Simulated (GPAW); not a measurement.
Set up this calculation in GPAW 26.7.0, as an ASE script.

```yaml
Task: equation of state
Functional: WC
Potentials_or_basis: PAW data sets generated in the run's folder for this functional
Basis: fd
Grid_spacing: 0.14 Å
k_mesh: 7 × 7 × 7
Occupations: fermi-dirac, width 0.05 eV
Spin: no spin polarisation
Hubbard_terms: Nb d U = 2 eV
U_projector_left_unscaled: yes
Maxiter: 150
Eos_scales: "[0.94, 0.96, 0.98, 1.0, 1.02, 1.04, 1.06]"
```

The structure of NbC (Niobocarbide) lies in NbC.cif:

```cif
data_NbC
_cell_length_a 3.16013092
_cell_length_b 3.16013092
_cell_length_c 3.16013092
_cell_angle_alpha 60.00000000
_cell_angle_beta 60.00000000
_cell_angle_gamma 60.00000000
_space_group_name_H-M_alt 'P1'
_space_group_name_Hall 'P 1'
_space_group_IT_number 1
loop_
_space_group_symop_operation_xyz
'x,y,z'
loop_
_atom_site_label
_atom_site_type_symbol
_atom_site_symmetry_multiplicity
_atom_site_Wyckoff_symbol
_atom_site_fract_x
_atom_site_fract_y
_atom_site_fract_z
_atom_site_occupancy
Nb1 Nb 1 a 0.0000000000 0.0000000000 0.0000000000 1
C1 C 1 a 0.5000000000 0.5000000000 0.5000000000 1
```

One way to write it, as run:

run.py

```python
from ase.eos import EquationOfState
from ase.io import Trajectory, read
from ase.units import GPa
from gpaw import GPAW, setup_paths

setup_paths.insert(0, '.')

atoms = read('NbC.cif')

traj = Trajectory('eos.traj', 'w')
volumes, energies = [], []
for x in [0.94, 0.96, 0.98, 1.0, 1.02, 1.04, 1.06]:
    a = atoms.copy()
    a.set_cell(atoms.cell * x**(1 / 3), scale_atoms=True)
    calc = GPAW(mode='fd',
                h=0.14,
                xc='WC',
                kpts={'size': (7, 7, 7), 'gamma': True},
                occupations={'name': 'fermi-dirac', 'width': 0.05},
                setups={'Nb': ':d,2.0,0'},
                nbands=19,
                convergence={'density': 1e-05, 'energy': 1e-05},
                maxiter=150,
                txt=f'eos-{x:.2f}.txt')
    a.calc = calc
    energies.append(a.get_potential_energy(force_consistent=True))
    volumes.append(a.get_volume())
    calc.write(f'eos-{x:.2f}.gpw')
    traj.write(a)
    print(f'{x:.2f} {volumes[-1]:10.4f} A^3 {energies[-1]:14.6f} eV', flush=True)

v0, e0, B = EquationOfState(volumes, energies, eos='birchmurnaghan').fit()
print(f'V0 = {v0:.4f} A^3, E0 = {e0:.6f} eV, B0 = {B / GPa:.2f} GPa')
```

Potentials or basis: PAW data sets generated in the run's folder for this functional, fd.

Launch:

```sh
$ gpaw-setup -f WC C Nb
$ OMP_NUM_THREADS=1 python run.py
```

Results of the run:

* Equilibrium volume: 11.14 Å³/atom
* Bulk modulus: 315 GPa
* Pressure derivative of the bulk modulus: 4.2

Caveat: the U is typed as a test and isn't derived for this compound.

Run time: 3.7 min on 1 thread of Arm Neoverse V1, on a shared host, peak memory 0.31 GiB.
